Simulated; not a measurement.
## TiSe: the effect of functional

Crystal: TiSe.

```
CELL_PARAMETERS angstrom
3.60583 0.00000 0.00000
-1.80292 3.12274 0.00000
0.00000 0.00000 6.30185
ATOMIC_POSITIONS crystal
Se 0.66667 0.33333 0.75000
Se 0.33333 0.66667 0.25000
Ti 0.00000 0.00000 0.50000
Ti 0.00000 0.00000 0.00000
```

The cell isn't the ideal one: volume scaled by 1.04.

Alike in all runs:

* Program: an electronic-structure code
* Task: single point
* Potentials or basis: all-electron LAPW, scalar-relativistic
* Basis error allowed: 0.002 eV/atom
* k mesh: 9 × 9 × 5
* Occupations: fermi-dirac, width 0.05 eV
* Spin: no spin polarisation

```tsv
functional	cutoff	pressure (GPa)
LDA	238 eV (chosen from the basis error)	?
PBEsol	238 eV (chosen from the basis error)	-5.0
r2SCAN	239 eV (chosen from the basis error)	-1.0
```

Task: What does the run with functional LDA give?

Result: Pressure -8.1 GPa.

Timing: 3 timed runs behind this (inputs of 4 atoms) needed 12 to 14 s of wall time each, on 2 threads of Arm Neoverse V1 or Arm Neoverse V2. The hosts were shared, and the program was a development build.
